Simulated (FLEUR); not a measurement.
# SnS (Cmcm) in FLEUR: single point with PBE

Aim: the single point of SnS with PBE.

Everything below comes from runs of FLEUR MaX-R8.1 (patched build s14). Logs are shortened: lines on timing, memory, paths and dates and some standing lists are left out, and cuts for length are marked.

## (1) The structure

Symmetry: Cmcm, No. 63, orthorhombic system. The conventional cell has a = 4.148 Å, b = 11.480 Å, c = 4.177 Å, α = 90.00°, β = 90.00°, γ = 90.00°. Around Sn (site symmetry m2m) lie 5 S at 2.63 to 2.96 Å. S (site symmetry m2m) has 5 Sn at 2.63 to 2.96 Å as nearest neighbours.

Measurements of this composition are mostly on another form, of space group No. 62.

## (2) Single point, PBE

File inp.xml:

```xml
<?xml version="1.0" encoding="UTF-8" standalone="no"?>
<fleurInput fleurInputVersion="0.39">
   <comment>
      SnS                                                                                                 
   </comment>
   <calculationSetup>
      <cutoffs Kmax="4.09" Gmax="12.7" GmaxXC="12.7" numbands="0"/>
      <scfLoop itmax="60" minDistance="0.00001" maxIterBroyd="15" imix="Anderson" alpha="0.05" precondParam="0.0" spinf="2.0"/>
      <coreElectrons ctail="T" frcor="F" kcrel="0" coretail_lmax="0"/>
      <xcFunctional name="pbe" relativisticCorrections="F"/>
      <magnetism jspins="1"/>
      <soc l_soc="F" theta="0.0" phi="0.0" spav="F"/>
      <expertModes spex="0" secvar="F"/>
      <geometryOptimization l_f="T" forcealpha="1.0" forcemix="BFGS" epsdisp="0.0005" epsforce="0.0002"/>
      <ldaU l_linMix="F" mixParam="0.05" spinf="1.0"/>
   </calculationSetup>
   <cell>
      <bzIntegration valenceElectrons="56.0" mode="hist" fermiSmearingEnergy="0.00183747">
         <kPointListSelection listName="default-1"/>
         <!-- k-points included here -->
         <xi:include xmlns:xi="http://www.w3.org/2001/XInclude" href="kpts.xml"> </xi:include>
      </bzIntegration>
      <!-- symmetry operations included here -->
      <xi:include xmlns:xi="http://www.w3.org/2001/XInclude" href="sym.xml"> </xi:include>
      <bulkLattice scale="1.0">
         <bravaisMatrix>
            <row-1>    3.9192919824203996   -10.8470279552040001     0.0000000000000000</row-1>
            <row-2>    3.9192919824203996    10.8470279552040001     0.0000000000000000</row-2>
            <row-3>    0.0000000000000000     0.0000000000000000     7.8933860224541990</row-3>
         </bravaisMatrix>
      </bulkLattice>
   </cell>
   <atomSpecies>
      <species name="Tin (Sn)" element="Sn" atomicNumber="50">
         <mtSphere radius="2.43" gridPoints="829" logIncrement="0.016"/>
         <atomicCutoffs lmax="10" lnonsphr="8"/>
         <electronConfig flipSpins="F">
            <coreConfig>(1s1/2) (2s1/2) (2p1/2) (2p3/2) (3s1/2) (3p1/2) (3p3/2) (3d3/2) (3d5/2)</coreConfig>
            <valenceConfig>(4s1/2) (4p1/2) (4p3/2) (5s1/2) (4d3/2) (4d5/2) (5p1/2) (5p3/2)</valenceConfig>
            <stateOccupation state="(5p1/2)" spinUp="0.333333" spinDown="0.333333"/>
            <stateOccupation state="(5p3/2)" spinUp="0.666667" spinDown="0.666667"/>
         </electronConfig>
         <energyParameters s="5" p="5" d="4" f="4"/>
         <lo type="SCLO" l="0" n="4" eDeriv="0"/>
         <lo type="SCLO" l="1" n="4" eDeriv="0"/>
         <lo type="SCLO" l="1" n="4" eDeriv="1"/>
         <lo type="SCLO" l="2" n="4" eDeriv="2"/>
         <lo type="SCLO" l="3" n="4" eDeriv="2"/>
      </species>
      <species name="Sulfur (S)" element="S" atomicNumber="16">
         <mtSphere radius="2.03" gridPoints="691" logIncrement="0.017"/>
         <atomicCutoffs lmax="8" lnonsphr="6"/>
         <electronConfig flipSpins="F">
            <coreConfig>(1s1/2) (2s1/2) (2p1/2) (2p3/2)</coreConfig>
            <valenceConfig>(3s1/2) (3p1/2) (3p3/2)</valenceConfig>
            <stateOccupation state="(3p1/2)" spinUp="0.666667" spinDown="0.666667"/>
            <stateOccupation state="(3p3/2)" spinUp="1.333333" spinDown="1.333333"/>
         </electronConfig>
         <energyParameters s="3" p="3" d="3" f="4"/>
         <lo type="SCLO" l="0" n="3" eDeriv="2"/>
         <lo type="SCLO" l="1" n="3" eDeriv="2"/>
         <lo type="SCLO" l="2" n="3" eDeriv="2"/>
         <lo type="SCLO" l="3" n="4" eDeriv="2"/>
      </species>
   </atomSpecies>
   <atomGroups>
      <atomGroup species="Tin (Sn)">
         <relPos label="                   1">3.000/25.000 -3.000/25.000 -1.000/4.000</relPos>
         <relPos label="                   2">-3.000/25.000 3.000/25.000 1.000/4.000</relPos>
         <force calculate="T" relaxXYZ="TTT"/>
      </atomGroup>
      <atomGroup species="Sulfur (S)">
         <relPos label="                   3">.3490000000 -.3490000000 -1.000/4.000</relPos>
         <relPos label="                   4">-.3490000000 .3490000000 1.000/4.000</relPos>
         <force calculate="T" relaxXYZ="TTT"/>
      </atomGroup>
   </atomGroups>
   <output dos="F" band="F" slice="F">
      <checks vchk="F" cdinf="F"/>
      <bandDOS minEnergy="-.5*Htr" maxEnergy="0.5*Htr" sigma="0.015" storeEVData="T"/>
      <vacuumDOS vacdos="F" integ="F" star="F" nstars="0" locx1="0.0" locy1="0.0" locx2="0.0" locy2="0.0" nstm="0" tworkf="0.0"/>
      <unfoldingBand unfoldBand="F" supercellX="1" supercellY="1" supercellZ="1"/>
      <plotting iplot="0" polar="F">
         <plot TwoD="T" vec1="  1.0  0.0  0.0" vec2="  0.0  1.0  0.0" vec3="  0.0  0.0  1.0" zero="  0.0  0.0  0.0" file="plot"/>
      </plotting>
      <chargeDensitySlicing numkpt="0" minEigenval="0.0" maxEigenval="0.0" nnne="0" pallst="F"/>
      <specialOutput eonly="F"/>
      <magneticCircularDichroism mcd="F" energyLo="-10.0" energyUp="0.0"/>
   </output>
  <!-- We include the file relax.xml here to enable relaxations (see documentation) -->
  <xi:include xmlns:xi="http://www.w3.org/2001/XInclude" href="relax.xml"> <xi:fallback/> </xi:include>
</fleurInput>
```

File crystal.txt:

```
SnS
&input cartesian=F /
2.0740000000  -5.7400000000  0.0000000000
2.0740000000  5.7400000000  0.0000000000
0.0000000000  0.0000000000  4.1770000000
1.8897261246
1.0 1.0 1.0

4
50 0.1200000000  0.8800000000  0.7500000000
50 0.8800000000  0.1200000000  0.2500000000
16 0.3490000000  0.6510000000  0.7500000000
16 0.6510000000  0.3490000000  0.2500000000

&kpt div1=7 div2=7 div3=7 gamma=T /
```

Potentials or basis: all-electron, FLAPW.

The run is started by

```bash
$ inpgen -f crystal.txt -profile fastHighL
$ # inp.xml edited to the form shown
$ fleur
```

The log of the run:

```text
Welcome to FLEUR        (www.flapw.de)
      MaX-Release 8.1          (www.max-centre.eu)

 ========== k-point set info ==========
 Selected k-point list: default-1
 k-point list type: mesh
 7 x 7 x 7
 Number of k points: 64

 ------------Calculation Setup---------------------------
 Number of OMP-threads    :            1
 Number of basis functions:          928
 Approximate size of matrices (H+S) per k-point:         0.013 GB
 --------------------------------------------------------
 Iteration:     1   Distance:       7.13990184 me/bohr^3
 Iteration:     2   Distance:       6.26995065 me/bohr^3
 Iteration:     3   Distance:       2.89216558 me/bohr^3
 Iteration:     4   Distance:       2.03443732 me/bohr^3
 Iteration:     5   Distance:       0.84716974 me/bohr^3
 Iteration:     6   Distance:       0.30460204 me/bohr^3
 Iteration:     7   Distance:       0.26344225 me/bohr^3
 Iteration:     8   Distance:       0.08160330 me/bohr^3
 Iteration:     9   Distance:       0.01517593 me/bohr^3
 Iteration:    10   Distance:       0.01489954 me/bohr^3
 Iteration:    11   Distance:       0.00284908 me/bohr^3
 Iteration:    12   Distance:       0.00180579 me/bohr^3
 Iteration:    13   Distance:       0.00074335 me/bohr^3
 Iteration:    14   Distance:       0.00008039 me/bohr^3
 Iteration:    15   Distance:       0.00009107 me/bohr^3
 Iteration:    16   Distance:       0.00008080 me/bohr^3
 Iteration:    17   Distance:       0.00004694 me/bohr^3
 Iteration:    18   Distance:       0.00001368 me/bohr^3
 Iteration:    19   Distance:       0.00000631 me/bohr^3
 Reset of history

 ********************************************************************
 Run finished successfully
 Stop message:
   Structural relaxation: new displacements generated
 ********************************************************************
```

out.xml (last iteration):

```text
<iteration numberForCurrentRun="   20" overallNumber="   20">
         <energyParameters units="Htr">
            <atomicEP atomType="1" spin="1" branch="5s" branchLowest="-4.53" branchHighest="0.95" value="-0.0715211217"/>
            <atomicEP atomType="1" spin="1" branch="5p" branchLowest="-2.90" branchHighest="1.65" value="0.1333268373"/>
            <atomicEP atomType="1" spin="1" branch="4d" branchLowest="-16.99" branchHighest="-0.50" value="-0.5494034745"/>
            <atomicEP atomType="1" spin="1" branch="4f" branchLowest="-9.99" branchHighest="1.91" value="0.4749397256"/>
            <loAtomicEP atomType="1" spin="1" branch="4s" branchLowest="-30.65" branchHighest="-4.53" value="-4.5320498782"/>
            <loAtomicEP atomType="1" spin="1" branch="4p" branchLowest="-25.27" branchHighest="-2.90" value="-2.9085657247"/>
            <loAtomicEP atomType="1" spin="1" branch="4p" branchLowest="-25.27" branchHighest="-2.90" value="-2.9085657247"/>
            <loAtomicEP atomType="1" spin="1" branch="4d" branchLowest="-16.99" branchHighest="-0.50" value="-0.5646300078"/>
            <loAtomicEP atomType="1" spin="1" branch="4f" branchLowest="-9.99" branchHighest="1.91" value="0.4749371875"/>
            <atomicEP atomType="2" spin="1" branch="3s" branchLowest="-7.32" branchHighest="0.60" value="-0.2710500452"/>
            <atomicEP atomType="2" spin="1" branch="3p" branchLowest="-5.29" branchHighest="1.18" value="0.0284683828"/>
            <atomicEP atomType="2" spin="1" branch="3d" branchLowest="-9.99" branchHighest="1.85" value="0.2827582429"/>
            <atomicEP atomType="2" spin="1" branch="4f" branchLowest="-9.99" branchHighest="4.40" value="0.4533612345"/>
            <loAtomicEP atomType="2" spin="1" branch="3s" branchLowest="-7.32" branchHighest="0.60" value="-0.2710500452"/>
            <loAtomicEP atomType="2" spin="1" branch="3p" branchLowest="-5.29" branchHighest="1.18" value="0.0279398625"/>
            <loAtomicEP atomType="2" spin="1" branch="3d" branchLowest="-9.99" branchHighest="1.85" value="0.2827538227"/>
            <loAtomicEP atomType="2" spin="1" branch="4f" branchLowest="-9.99" branchHighest="4.40" value="0.4533600490"/>
         </energyParameters>
         <eigenvalues>
            <eigenvaluesAt spin="1" ikpt="1" k_x="0.00000000" k_y="0.00000000" k_z="0.00000000">
                      -4.5320626514       -4.5320615430       -2.9078091662       -2.9078073873       -2.9076341100
                      -2.9076223321       -2.9052373909       -2.9052141313       -0.5650056732       -0.5649357268
                      -0.5641479150       -0.5640509175       -0.5639507900       -0.5633285446       -0.5625587870
                      -0.5623841115       -0.5622737906       -0.5608986520       -0.2740715141       -0.2123996329
                       0.0041102502        0.0132330336        0.0556142121        0.0917951204        0.1076115539
                       0.1384631205        0.1558229241        0.1985475078        0.3602935285        0.3619892217
                       0.3683620623        0.3797775877        0.4075200886        0.4290909575        0.4297635982
                       0.4521234144        0.4803150524        0.5419205546        0.5604989695        0.5605584155
                       0.5834155312        0.5837533362        0.6107176106
            </eigenvaluesAt>
            <eigenvaluesAt spin="1" ikpt="2" k_x="0.00000000" k_y="0.00000000" k_z="0.14285714">
                      -4.5320625541       -4.5320615712       -2.9078087141       -2.9078073297       -2.9076335311
                      -2.9076225621       -2.9052359007       -2.9052147757       -0.5649408570       -0.5648154635
                      -0.5642157963       -0.5640482789       -0.5640374134       -0.5631444676       -0.5625034810
[... 28 lines left out ...]
            </eigenvaluesAt>
         </eigenvalues>
         <bandgap value="0.8526647748" units="eV"/>
         <sumValenceSingleParticleEnergies value="-63.7180567999" units="Htr"/>
         <FermiEnergy value="0.2183681745" units="Htr"/>
         <valenceDensity>
            <mtCharges spin="1">
               <mtCharge atomType="1" total="19.5738162" s="3.1644737" p="6.4951578" d="9.8987037" f="0.0133677"/>
               <mtCharge atomType="2" total="3.9417694" s="1.4211954" p="2.4950508" d="0.0239020" f="0.0014090"/>
            </mtCharges>
            <spinDependentCharge spin="1" total="56.0000000" interstitial="8.9688287" mtSpheres="47.0311713"/>
            <totalCharge value="56.0000000000"/>
         </valenceDensity>
         <coreStates atomType="     1" atomicNumber=" 50" spin="1" kinEnergy="   6224.1673038606" eigValSum="  -3699.4505493969" lostElectrons=" 0.000000">
            <state n="1" l="0" j="0.5" energy="-1065.1875522449" weight="1.0000000000"/>
            <state n="2" l="0" j="0.5" energy="-160.4338667053" weight="1.0000000000"/>
            <state n="2" l="1" j="0.5" energy="-149.8300568694" weight="1.0000000000"/>
            <state n="2" l="1" j="1.5" energy="-141.3537967494" weight="2.0000000000"/>
            <state n="3" l="0" j="0.5" energy="-30.6507168645" weight="1.0000000000"/>
            <state n="3" l="1" j="0.5" energy="-26.3440907032" weight="1.0000000000"/>
            <state n="3" l="1" j="1.5" energy="-24.7962115698" weight="2.0000000000"/>
            <state n="3" l="2" j="1.5" energy="-17.1875000468" weight="2.0000000000"/>
            <state n="3" l="2" j="2.5" energy="-16.8679915264" weight="3.0000000000"/>
         </coreStates>
         <coreStates atomType="     2" atomicNumber=" 16" spin="1" kinEnergy="    387.6085689137" eigValSum="   -222.2877300253" lostElectrons=" 0.000216">
            <state n="1" l="0" j="0.5" energy="-87.9458692171" weight="1.0000000000"/>
            <state n="2" l="0" j="0.5" energy="-7.3214056689" weight="1.0000000000"/>
            <state n="2" l="1" j="0.5" energy="-5.3231103061" weight="1.0000000000"/>
            <state n="2" l="1" j="1.5" energy="-5.2767399102" weight="2.0000000000"/>
         </coreStates>
         <allElectronCharges>
            <spinDependentCharge spin="1" total="132.0000000" interstitial="8.9692598" mtSpheres="123.0307402"/>
            <totalCharge value="131.9999999911"/>
         </allElectronCharges>
         <totalEnergy                                    value="   -13156.6317643635" units="Htr">
            <sumOfEigenvalues                            value="    -7907.1946156442">
               <coreElectrons value="-7843.4765588443"/>
               <valenceElectrons value="-63.7180567999"/>
            </sumOfEigenvalues>
            <densityCoulombPotentialIntegral value="-21222.0071192728"/>
            <densityEffectivePotentialIntegral value="-21719.8211545676"/>
            <chargeDenXCDenIntegral value="-381.9541154991"/>
            <FockExchangeEnergyValence value="0.0000000000"/>
            <FockExchangeEnergyCore value="0.0000000000"/>
            <atomTypeDependentContributions atomType="1">
               <electronNucleiInteractionDifferentMTs value="14961.3174531594"/>
               <MadelungTerm value="-55.9472000630"/>
            </atomTypeDependentContributions>
            <atomTypeDependentContributions atomType="2">
               <electronNucleiInteractionDifferentMTs value="940.3339891469"/>
               <MadelungTerm value="-18.7019857823"/>
            </atomTypeDependentContributions>
            <tkbTimesEntropy value="0.0000000000"/>
            <freeEnergy value="-13156.6317643635"/>
            <extrapolationTo0K value="-13156.6317643635"/>
         </totalEnergy>
         <totalForcesOnRepresentativeAtoms units="Htr/bohr">
            <forceTotal atomType="1" x="0.000000" y="-2.603287" z="-1.973347" F_x="0.00000000" F_y="-0.00827628" F_z="0.00000000"/>
            <forceTotal atomType="2" x="0.000000" y="-7.571226" z="-1.973347" F_x="0.00000000" F_y="0.00067026" F_z="0.00000000"/>
         </totalForcesOnRepresentativeAtoms>
      </iteration>
```

Run time: 8.6 min. Hardware: 1 thread of Intel Xeon Platinum 8259CL at 2.50GHz (Skylake/Cascade Lake), shared host; peak memory 0.1 GiB.

Results:

- Free energy: -358010.1886 eV
- Largest force: 0.426 eV/Å
- Band gap on the k mesh: 0.85 eV, indirect (least direct gap 0.97 eV)
- Valence electrons inside the program's atomic spheres: Sn 19.57; S 3.94 (radii Sn 2.43, S 2.03 bohr)

Forces in eV/Å, atoms in the order of the input:
```
Sn   0.000 -0.426  0.000
Sn   0.000  0.426  0.000
S    0.000  0.034  0.000
S    0.000 -0.034  0.000
```

Core levels (eV from the Fermi level):
| atom | levels |
| --- | --- |
| 1 Sn | 1s1/2 -28991.2, 2s1/2 -4371.6, 2p1/2 -4083.0, 2p3/2 -3852.4, 3s1/2 -840.0, 3p1/2 -722.8, 3p3/2 -680.7, 3d3/2 -473.6, 3d5/2 -464.9 |
| 2 Sn | 1s1/2 -28991.2, 2s1/2 -4371.6, 2p1/2 -4083.0, 2p3/2 -3852.4, 3s1/2 -840.0, 3p1/2 -722.8, 3p3/2 -680.7, 3d3/2 -473.6, 3d5/2 -464.9 |
| 3 S | 1s1/2 -2399.1, 2s1/2 -205.2, 2p1/2 -150.8, 2p3/2 -149.5 |
| 4 S | 1s1/2 -2399.1, 2s1/2 -205.2, 2p1/2 -150.8, 2p3/2 -149.5 |

Caveat: spin-orbit coupling is left out, which moves the levels of the heavy elements; an odd mesh through Γ misses points on the zone boundary, where band edges often lie; the cell was measured hot, at 905 K.
